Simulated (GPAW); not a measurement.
## TiPd in GPAW: the effect of strain tetragonal

Crystal: TiPd.

```
Pd Ti
1.0
     2.70212    0.00000    0.00000
     0.00000    2.70212    0.00000
     0.00000    0.00000    4.19462
Pd Ti
1 1
Cartesian
  1.3511 1.3511 2.0973
  0.0000 0.0000 0.0000
```

The cell comes from a database or a generator and needn't be the stable form of this composition.

Alike in all runs:

```yaml
Program: GPAW 26.7.0
Task: single point
Functional: PBEsol
Potentials_or_basis: PAW data sets generated in the run's folder for this functional
Cutoff: 600 eV
Basis: pw
k_mesh: 9 × 9 × 7
Occupations: fermi-dirac, width 0.05 eV
Spin: no spin polarisation
Maxiter: 150
```

Q: One run gave: pressure -1.9 GPa. Which strain tetragonal did it use?
A. 0.04
B. 0
C. -0.04
D. 0.02
E. -0.01

A: A.

| strain tetragonal | pressure (GPa) |
| --- | --- |
| -0.04 | -3.8 |
| -0.02 | -4.2 |
| -0.01 | -4.2 |
| 0 | -3.9 |
| 0.01 | -3.6 |
| 0.02 | -3.1 |
| 0.04 | -1.9 |

Caveats: the density grid can change from cell to cell, which puts small steps into energies and stress; the pressure doesn't fall as the volume grows, so the stress is unreliable here.

Timing: 7 timed runs behind this (PBEsol single point; inputs of 2 atoms) took 29 to 40 s of wall time each (median 31 s), on one thread of Arm Neoverse V2. The hosts were shared with other jobs, which can slow a run.
